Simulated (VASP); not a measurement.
# NiO2 (R-3m) in VASP: equation of state

Aim: energy against volume of NiO2 in PBE, for its equilibrium volume and stiffness.

Program: VASP 6.6.1. These are calculated values, not measurements. Logs are shortened: lines on timing, memory, paths and dates and some standing lists are left out, and cuts for length are marked.

### Step 1. Starting point

Symmetry: R-3m, No. 166, trigonal system. The conventional cell has a = 2.804 Å, b = 2.804 Å, c = 20.923 Å, α = 90.00°, β = 90.00°, γ = 120.00°. Ni (site symmetry -3m) has 6 O at 1.88 Å as nearest neighbours. O (site symmetry 3m) has 3 Ni at 1.88 Å as nearest neighbours.

The cell comes from a database or a generator and needn't be the stable form of this composition.

### Step 2. Equation of state, PBE, collinear spin, ferromagnetic start, 14.88 Å³/atom (volume scaled by 0.94)

Input file INCAR:

```
SYSTEM = NiO2
PREC     = Accurate       ! precision mode
ENCUT    = 520            ! plane-wave cutoff, eV
EDIFF    = 1E-7           ! SCF threshold, eV
ISMEAR   = -1             ! smearing method
SIGMA    = 0.05           ! smearing width, eV
LREAL    = .FALSE.        ! projectors in reciprocal space
LASPH    = .TRUE.         ! aspherical terms in the spheres
NELM     = 120            ! most SCF steps
ALGO     = Normal         ! electronic algorithm
ISIF     = 2              ! what is computed and relaxed
LWAVE    = .FALSE.        ! write WAVECAR
LCHARG   = .FALSE.        ! write CHGCAR
ISPIN    = 2              ! spin polarisation
MAGMOM   = 1 0 0          ! initial moments
LORBIT   = 11             ! projections on sites
LMAXMIX  = 4              ! l up to which the mixer works
GGA      = PE             ! functional
NBANDS   = 22             ! bands
```

Input file KPOINTS:

```
Automatic mesh
0
G
  11 11 11
  0 0 0
```

Input file POSCAR:

```
NiO2
1.0
    1.3735059906      0.7929940534      6.8319222610
   -1.3735059906      0.7929940534      6.8319222610
    0.0000000000     -1.5859881068      6.8319222610
Ni O
1 2
Direct
    0.0000000000      0.0000000000      0.0000000000
    0.3787890000      0.3787890000      0.3787890000
    0.6212110000      0.6212110000      0.6212110000
```

Potentials or basis: VASP PAW PBE potentials, release 64 (Ni, O).

Run with:

```bash
cat potpaw_PBE.64/Ni/POTCAR potpaw_PBE.64/O/POTCAR > POTCAR
mpirun -np 1 vasp_std > vasp.out
```

OUTCAR:

```text
SYSTEM = NiO2
   PREC = Accurate
   ENCUT = 520
   EDIFF = 1E-7
   ISMEAR = -1
   LREAL = .FALSE.
   LASPH = .TRUE.
   NELM = 120
   ISIF = 2
   ISPIN = 2
   LORBIT = 11
   GGA = PE

 Found    146 irreducible k-points:

 Following reciprocal coordinates:
            Coordinates               Weight
  0.000000  0.000000  0.000000      1.000000
  0.090909 -0.000000  0.000000      6.000000
  0.181818  0.000000  0.000000      6.000000
  0.272727 -0.000000  0.000000      6.000000
  0.363636 -0.000000  0.000000      6.000000
  0.454545 -0.000000  0.000000      6.000000
   k-points           NKPTS =    146   k-points in BZ     NKDIM =    146   number of bands    NBANDS=     22
   number of dos      NEDOS =    301   number of ions     NIONS =      3
   total plane-waves  NPLWV = 157464
   dimension x,y,z NGX =    54 NGY =   54 NGZ =   54
   dimension x,y,z NGXF=   108 NGYF=  108 NGZF=  108
   ions per type =               1   2
   NGX,Y,Z   is equivalent  to a cutoff of  12.80, 12.80, 12.80 a.u.
   NGXF,Y,Z  is equivalent  to a cutoff of  25.60, 25.60, 25.60 a.u.
 SYSTEM =  NiO2
   PREC   = accura    normal or accurate (medium, high low for compatibility)
   ISTART =      0    job   : 0-new  1-cont  2-samecut
   ICHARG =      2    charge: 1-file 2-atom 10-const
   ISPIN  =      2    spin polarized calculation?
   LNONCOLLINEAR =      F non collinear calculations
   LSORBIT =      F    spin-orbit coupling
   LASPH  =      T    aspherical Exc in radial PAW
   ENCUT  =  520.0 eV  38.22 Ry    6.18 a.u.  13.04 13.04 13.04*2*pi/ulx,y,z
   NELM   =    120;   NELMIN=  2; NELMDL= -5     # of ELM steps
   EDIFF  = 0.1E-06   stopping-criterion for ELM
   LREAL  =      F    real-space projection
   EDIFFG = 0.1E-05   stopping-criterion for IOM
   NSW    =      0    number of steps for IOM
   IBRION =     -1    ionic relax: 0-MD 1-quasi-New 2-CG
   NFREE  =      0    steps in history (QN), initial steepest desc. (CG)
   ISIF   =      2    stress and relaxation
   ISYM   =      2    0-nonsym 1-usesym 2-fastsym
   POTIM  = 0.5000    time-step for ionic-motion
   TEBEG  =    0.0;   TEEND  =   0.0 temperature during run
   PSTRESS=    0.0 pullay stress
   NELECT =      22.0000    total number of electrons
   NUPDOWN=      -1.0000    fix difference up-down
   EMIN   =  10.00;   EMAX   =-10.00  energy-range for DOS
   EFERMI =   0.00;   METHOD = LEGACY
   ISMEAR =    -1;   SIGMA  =   0.05  broadening in eV -4-tet -1-fermi 0-gaus
   EFERMI_NEDOS =   21; number of points for ismear=-14 and -15
   IALGO  =     38    algorithm
   IMIX   =      4    mixing-type and parameters
     AMIX     =   0.40;   BMIX     =  1.00
     AMIX_MAG =   1.60;   BMIX_MAG =  1.00
  volume/ion in A,a.u.               =      14.88       100.43
  Fermi-wavevector in a.u.,A,eV,Ry     =   1.293057  2.443522 22.748875  1.671995
  Thomas-Fermi vector in A             =   2.424726
   LORBIT       =     11    0 simple, 1 ext, 2 COOP (PROOUT), +10 PAW based schemes
   GGA     = PE    functional components
   LHFCALC =     F    Hartree Fock is set to
   AEXX    =    0.0000 exact exchange contribution
   IVDW    =     0    specifies the selected vdW correction
   LEPSILON=     F    determine dielectric tensor
   LRPA    =     F    only Hartree local field effects (RPA)
 spin polarized calculation
  energy-cutoff  :      520.00
  volume of cell :       44.65
 maximum number of plane-waves:      1215
 NGX is ok and might be reduce to    54
   NGX = 27   NGY = 27   NGZ = 27

 number of electron      22.0000001 magnetization      -0.0002881

 number of electron      22.0000001 magnetization       0.0000223

 Free energy of the ion-electron system (eV)
  ---------------------------------------------------
  ext. energy  EPLUGINS =         0.00000000
  ---------------------------------------------------
  free energy    TOTEN  =       -17.36571372 eV

  energy without entropy =      -17.36571354  energy(sigma->0) =      -17.36571363

 E-fermi :   0.0580     XC(G=0):  -8.1933

[... 65 lines left out ...]
      2     -17.9040      1.00000
      3      -6.2684      1.00000
      4      -6.2684      1.00000
      5      -6.2038      1.00000
      6      -2.7778      1.00000
[... 14 lines left out ...]
     21      24.2327      0.00000
     22      24.2327      0.00000

 k-point     2 :       0.0909   -0.0000    0.0000
  band No.  band energies     occupation
      1     -20.3112      1.00000
      2     -17.9087      1.00000
      3      -6.3409      1.00000
      4      -6.1953      1.00000
      5      -6.0829      1.00000
      6      -3.1151      1.00000
[... 14 lines left out ...]
     21      22.0618      0.00000
     22      24.3411      0.00000

 k-point     3 :       0.1818    0.0000    0.0000
  band No.  band energies     occupation
      1     -19.9799      1.00000
      2     -17.9271      1.00000
      3      -6.4735      1.00000
      4      -5.9991      1.00000
      5      -5.7511      1.00000
      6      -4.0161      1.00000
[... 14 lines left out ...]
     21      20.9216      0.00000
     22      23.7807      0.00000

 k-point     4 :       0.2727   -0.0000    0.0000
  band No.  band energies     occupation
      1     -19.4976      1.00000
      2     -17.9696      1.00000
      3      -6.5815      1.00000
      4      -5.7578      1.00000
      5      -5.4810      1.00000
      6      -4.8082      1.00000
[... 14 lines left out ...]
     21      21.4103      0.00000
     22      21.5555      0.00000

 k-point     5 :       0.3636   -0.0000    0.0000
  band No.  band energies     occupation
      1     -18.9696      1.00000
      2     -18.0549      1.00000
      3      -6.9237      1.00000
      4      -5.6739      1.00000
      5      -5.5926      1.00000
      6      -4.5350      1.00000
[... 14 lines left out ...]
     21      20.4172      0.00000
     22      21.2687      0.00000

 k-point     6 :       0.4545   -0.0000    0.0000
  band No.  band energies     occupation
      1     -18.5207      1.00000
      2     -18.2174      1.00000
      3      -7.3699      1.00000
      4      -5.5429      1.00000
      5      -5.4218      1.00000
      6      -4.4290      1.00000
[... 14 lines left out ...]
     21      19.2940      0.00000
     22      20.6473      0.00000

 [... further k-points ...]

------------------------ aborting loop because EDIFF is reached ----------------------------------------

  FORCE on cell =-STRESS in cart. coord.  units (eV):
  Direction    XX          YY          ZZ          XY          YZ          ZX
  --------------------------------------------------------------------------------------
  -------------------------------------------------------------------------------------
  Total        3.4278337      3.4278337      1.7236387      0.0000000      0.0000000      0.0000000
  in kB      123.0086558    123.0086558     61.8531978      0.0000000      0.0000000      0.0000000
  external PRESSURE =     102.6235032 kB  Pullay stress =       0.0000000 kB

 VOLUME and BASIS-vectors are now :
 -----------------------------------------------------------------------------
  energy-cutoff  :      520.00
  volume of cell :       44.65
      direct lattice vectors                 reciprocal lattice vectors
     1.373505991  0.792994053  6.831922261     0.364031903  0.210173917  0.048790563
    -1.373505991  0.792994053  6.831922261    -0.364031903  0.210173917  0.048790563
     0.000000000 -1.585988107  6.831922261     0.000000000 -0.420347835  0.048790563

 POSITION                                       TOTAL-FORCE (eV/Angst)
 -----------------------------------------------------------------------------------
      0.00000      0.00000      0.00000         0.000000      0.000000     -0.000000
      0.00000      0.00000      7.76357        -0.000000      0.000000      0.961778
      0.00000      0.00000     12.73220        -0.000000     -0.000000     -0.961778
 -----------------------------------------------------------------------------------
    total drift:                                0.000000     -0.000000      0.000000

  FREE ENERGIE OF THE ION-ELECTRON SYSTEM (eV)
  ---------------------------------------------------
  free  energy   TOTEN  =       -17.3657137222 eV

  energy  without entropy=      -17.3657135390  energy(sigma->0) =      -17.36571363

 total charge

# of ion       s       p       d       tot
------------------------------------------
    1        0.540   0.893   8.261   9.694
    2        1.593   3.358   0.000   4.951
    3        1.593   3.358   0.000   4.951
--------------------------------------------------
tot          3.727   7.609   8.261  19.597

 magnetization (x)

# of ion       s       p       d       tot
------------------------------------------
    1        0.000   0.000  -0.000  -0.000
    2       -0.000   0.000   0.000   0.000
    3       -0.000   0.000   0.000   0.000
--------------------------------------------------
tot         -0.000   0.000  -0.000  -0.000
```

Run time: 13 min. Hardware: 1 thread of Intel Xeon 6975P-C (Granite Rapids), shared host; peak memory 0.62 GiB.

Results:

```yaml
Free_energy: -17.3657 eV
Pressure: 10.3 GPa
Largest_force: 0.962 eV/Å
Band_gap_on_the_k_mesh: 1.40 eV, indirect (least direct gap 1.69 eV)
Net_moment: 0.00 μB per cell
Valence_electrons_inside_the_program's_atomic_spheres: Ni 9.69; O 4.95
```

Caveat: an odd mesh through Γ misses points on the zone boundary, where band edges often lie.

### Step 3. Equation of state, PBE, collinear spin, ferromagnetic start, 15.20 Å³/atom (volume scaled by 0.96)

Input file INCAR:

```
SYSTEM = NiO2
ALGO = Normal
EDIFF = 1E-7
ENCUT = 520
GGA = PE
ISIF = 2
ISMEAR = -1
ISPIN = 2
LASPH = .TRUE.
LCHARG = .FALSE.
LMAXMIX = 4
LORBIT = 11
LREAL = .FALSE.
LWAVE = .FALSE.
MAGMOM = 1 0 0
NBANDS = 22
NELM = 120
PREC = Accurate
SIGMA = 0.05
```

Input file KPOINTS:

```
k-points
0
G
  11 11 11
  0 0 0
```

Input file POSCAR:

```
NiO2
1.0
    1.3831788867      0.7985787026      6.8800359748
   -1.3831788867      0.7985787026      6.8800359748
    0.0000000000     -1.5971574051      6.8800359748
Ni O
1 2
Direct
    0.0000000000      0.0000000000      0.0000000000
    0.3787890000      0.3787890000      0.3787890000
    0.6212110000      0.6212110000      0.6212110000
```

Potentials or basis: VASP PAW PBE potentials, release 64 (Ni, O).

Run with:

```bash
cat potpaw_PBE.64/Ni/POTCAR potpaw_PBE.64/O/POTCAR > POTCAR
mpirun -np 1 vasp_std > vasp.out
```

Wall time 11 min (1 thread of Intel Xeon 6975P-C (Granite Rapids), shared host); peak memory 0.63 GiB.

It converged, with:

```
Free energy                                           : -17.4177 eV
Pressure                                              : 6.9 GPa
Largest force                                         : 0.629 eV/Å
Band gap on the k mesh                                : 1.37 eV, indirect (least direct gap 1.65 eV)
Net moment                                            : 0.00 μB per cell
Valence electrons inside the program's atomic spheres : Ni 9.62; O 4.94
```

Caveat: an odd mesh through Γ misses points on the zone boundary, where band edges often lie.

### Step 4. Equation of state, PBE, collinear spin, ferromagnetic start, 15.52 Å³/atom (volume scaled by 0.98)

Input file INCAR:

```
PREC = Accurate
ENCUT = 520
EDIFF = 1E-7
ISMEAR = -1
SIGMA = 0.05
LREAL = F
LASPH = T
NELM = 120
ALGO = Normal
ISIF = 2
LWAVE = F
LCHARG = F
ISPIN = 2
MAGMOM = 1 0 0
LORBIT = 11
LMAXMIX = 4
GGA = PE
NBANDS = 22
```

Input file KPOINTS:

```
regular mesh
0
Gamma
  11 11 11
```

Input file POSCAR:

```
NiO2
1.0
    1.3927183529      0.8040863159      6.9274859982
   -1.3927183529      0.8040863159      6.9274859982
    0.0000000000     -1.6081726319      6.9274859982
Ni O
1 2
Direct
    0.0000000000      0.0000000000      0.0000000000
    0.3787890000      0.3787890000      0.3787890000
    0.6212110000      0.6212110000      0.6212110000
```

Run with:

```bash
cat potpaw_PBE.64/Ni/POTCAR potpaw_PBE.64/O/POTCAR > POTCAR
mpirun -np 1 vasp_std > vasp.out
```

It took 11 min on 1 thread of Intel Xeon 6975P-C (Granite Rapids), shared host; peak memory 0.63 GiB.

The run converged. Its results:

```
Free energy                                           : -17.4510 eV
Pressure                                              : 4.0 GPa
Largest force                                         : 0.323 eV/Å
Band gap on the k mesh                                : 1.33 eV, indirect (least direct gap 1.60 eV)
Net moment                                            : 0.00 μB per cell
Valence electrons inside the program's atomic spheres : Ni 9.56; O 4.93
```

Caveat: an odd mesh through Γ misses points on the zone boundary, where band edges often lie.

### Step 5. Equation of state, PBE, collinear spin, ferromagnetic start, 16.15 Å³/atom (volume scaled by 1.02)

Edit INCAR of step 4 so:

```diff
@@ -7,3 +7,3 @@
 LASPH = T
-NELM = 120
+NELM = 100
 ALGO = Normal
```

Input file KPOINTS:

```
Automatic mesh
0
Gamma
  11 11 11
```

Input file POSCAR:

```
NiO2
1.0
    1.4114147900      0.8148807089      7.0204834845
   -1.4114147900      0.8148807089      7.0204834845
    0.0000000000     -1.6297614178      7.0204834845
Ni O
1 2
Direct
    0.0000000000      0.0000000000      0.0000000000
    0.3787890000      0.3787890000      0.3787890000
    0.6212110000      0.6212110000      0.6212110000
```

Run with:

```bash
cat potpaw_PBE.64/Ni/POTCAR potpaw_PBE.64/O/POTCAR > POTCAR
mpirun -np 1 vasp_std > vasp.out
```

It took 12 min on 1 thread of Intel Xeon 6975P-C (Granite Rapids), shared host; peak memory 0.65 GiB.

Results (log left out):

```
Free energy                                           : -17.4691 eV
Pressure                                              : -1.1 GPa
Largest force                                         : 0.218 eV/Å
Band gap on the k mesh                                : 1.27 eV, indirect (least direct gap 1.52 eV)
Net moment                                            : 0.00 μB per cell
Valence electrons inside the program's atomic spheres : Ni 9.44; O 4.90
```

Caveat: an odd mesh through Γ misses points on the zone boundary, where band edges often lie.

### Step 6. Equation of state, PBE, collinear spin, ferromagnetic start, 16.47 Å³/atom (volume scaled by 1.04)

Input file INCAR:

```
SYSTEM = NiO2
PREC     = Accurate       ! precision mode
ENCUT    = 520            ! plane-wave cutoff, eV
EDIFF    = 1E-7           ! SCF threshold, eV
ISMEAR   = -1             ! smearing method
SIGMA    = 0.05           ! smearing width, eV
LREAL    = .FALSE.        ! projectors in reciprocal space
LASPH    = .TRUE.         ! aspherical terms in the spheres
NELM     = 120            ! most SCF steps
ALGO     = Normal         ! electronic algorithm
ISIF     = 2              ! what is computed and relaxed
LWAVE    = .FALSE.        ! write WAVECAR
LCHARG   = .FALSE.        ! write CHGCAR
ISPIN    = 2              ! spin polarisation
MAGMOM   = 1 0 0          ! initial moments
LORBIT   = 11             ! projections on sites
LMAXMIX  = 4              ! l up to which the mixer works
GGA      = PE             ! functional
NBANDS   = 22             ! bands
```

Input file KPOINTS:

```
regular mesh
0
G
  11 11 11
  0 0 0
```

Input file POSCAR:

```
NiO2
1.0
    1.4205800779      0.8201722904      7.0660723170
   -1.4205800779      0.8201722904      7.0660723170
    0.0000000000     -1.6403445807      7.0660723170
Ni O
1 2
Direct
    0.0000000000      0.0000000000      0.0000000000
    0.3787890000      0.3787890000      0.3787890000
    0.6212110000      0.6212110000      0.6212110000
```

Potentials or basis: VASP PAW PBE potentials, release 64 (Ni, O).

Run with:

```bash
cat potpaw_PBE.64/Ni/POTCAR potpaw_PBE.64/O/POTCAR > POTCAR
mpirun -np 1 vasp_std > vasp.out
```

It took 12 min on 1 thread of Intel Xeon 6975P-C (Granite Rapids), shared host; peak memory 0.65 GiB.

Results (log left out):

```yaml
Free_energy: -17.4572 eV
Pressure: -3.2 GPa
Largest_force: 0.456 eV/Å
Band_gap_on_the_k_mesh: 1.23 eV, indirect (least direct gap 1.48 eV)
Net_moment: 0.00 μB per cell
Valence_electrons_inside_the_program's_atomic_spheres: Ni 9.38; O 4.89
```

Caveat: an odd mesh through Γ misses points on the zone boundary, where band edges often lie.

### Step 7. Equation of state, PBE, collinear spin, ferromagnetic start, 16.78 Å³/atom (volume scaled by 1.06)

Input file INCAR:

```
PREC = Accurate ; ENCUT = 520
EDIFF = 1E-7 ; ISMEAR = -1
SIGMA = 0.05 ; LREAL = F
LASPH = T ; NELM = 100
ALGO = Normal ; ISIF = 2
LWAVE = F ; LCHARG = F
ISPIN = 2 ; MAGMOM = 1 0 0
LORBIT = 11 ; LMAXMIX = 4
GGA = PE ; NBANDS = 22
```

Input file KPOINTS:

```
regular mesh
0
Gamma
  11 11 11
```

Input file POSCAR:

```
NiO2
1.0
    1.4296286026      0.8253964585      7.1110803605
   -1.4296286026      0.8253964585      7.1110803605
    0.0000000000     -1.6507929171      7.1110803605
Ni O
1 2
Direct
    0.0000000000      0.0000000000      0.0000000000
    0.3787890000      0.3787890000      0.3787890000
    0.6212110000      0.6212110000      0.6212110000
```

Run with:

```bash
cat potpaw_PBE.64/Ni/POTCAR potpaw_PBE.64/O/POTCAR > POTCAR
mpirun -np 1 vasp_std > vasp.out
```

It took 12 min on 1 thread of Intel Xeon 6975P-C (Granite Rapids), shared host; peak memory 0.66 GiB.

Results (log left out):

```
Free energy                                           : -17.4333 eV
Pressure                                              : -5.1 GPa
Largest force                                         : 0.676 eV/Å
Band gap on the k mesh                                : 1.21 eV, indirect (least direct gap 1.44 eV)
Net moment                                            : 0.00 μB per cell
Valence electrons inside the program's atomic spheres : Ni 9.33; O 4.88
```

Caveat: an odd mesh through Γ misses points on the zone boundary, where band edges often lie.

### Step 8. Equation of state, PBE, collinear spin, ferromagnetic start

Potentials or basis: VASP PAW PBE potentials, release 64 (Ni, O).

This step only gathers the single runs of the series.

Results:

```yaml
Equilibrium_volume: 16.02 Å³/atom
Bulk_modulus_at_fixed_shape_and_positions: 120 GPa
Pressure_derivative_of_the_bulk_modulus: 4.6
```

Energy against volume, from the lowest point:
```
volume (Å³/atom)  energy (meV/atom)
          14.882              34.46
          15.199              17.12
          15.516               6.02
          15.832               0.51
          16.149               0.00
          16.466               3.97
          16.782              11.93
```

Caveat: the cell was scaled at fixed shape and fractional positions, which overstates the stiffness of a crystal with free parameters, most of all of layers and chains.
